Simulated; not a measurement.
## LaAs2Ru2 under changes of volume

One of the cells (19.100 Å³/atom); the others are scaled copies at fixed shape and fractional positions:

```
La Ru As
1.0
    -2.09034    2.09034    5.46388
     2.09034   -2.09034    5.46388
     2.09034    2.09034   -5.46388
La Ru As
1 2 2
Direct
  0.00000 0.00000 0.00000
  0.25000 0.75000 0.50000
  0.75000 0.25000 0.50000
  0.63769 0.63769 0.00000
  0.36231 0.36231 0.00000
```

The cell is a database's computed one.

| Item | Value |
| --- | --- |
| Program | unnamed code |
| Functional | PBE |
| Potentials or basis | built-in PAW |
| Cutoff | 420 eV (not typed: the program's choice for these potentials) |
| k mesh | 9 × 9 × 9 |
| Occupations | fermi-dirac, width 0.05 eV |
| Spin | no spin polarisation |

| volume (Å³/atom) | energy over the lowest point (meV/atom) | pressure (GPa) | largest force (eV/Å) |
| --- | --- | --- | --- |
| 17.954 | 50.79 | 12.6 | 1.189 |
| 18.336 | 25.57 | 8.7 | 0.888 |
| 18.718 | 9.32 | 5.1 | 0.612 |
| 19.100 | 1.09 | 1.9 | 0.359 |
| 19.482 | 0.00 | -0.9 | 0.127 |
| 19.864 | 5.29 | -3.4 | 0.085 |
| 20.246 | ? | ? | ? |

Task: What does the run at 20.246 Å³/atom give?

Result: Energy over the lowest point 16.25 meV/atom; pressure -5.7 GPa; largest force 0.279 eV/Å.

Worked out: A Birch-Murnaghan fit of order 3 (a polynomial in V^(-2/3)) to the other rows has its minimum at 19.35 Å³/atom with B0 = V·E''(V) = 141 GPa and B' = 4.8 at fixed shape and positions, which overstates the stiffness. It gives 16.28 meV/atom at 20.246 Å³/atom, against the run's 16.25, and -dE/dV = -5.7 GPa, against -5.7.

Energies are extrapolated to zero smearing.

Caveats: forces of over 1 eV/Å show positions far from the minimum, so gaps and moduli don't describe the material at rest (some runs).

Run times: 7 timed runs behind this (PBE single point; inputs of 5 atoms) needed 9.9 to 15 s of wall time each (median 11 s), on 2 threads of Arm Neoverse V1. Launch command: `dft run input.yaml --threads 2 --pin off --max-ram 5120MiB --backend cpu --events-out ev --progress --plain --runs-dir out`. The hosts were shared with other jobs. The program was a development build.
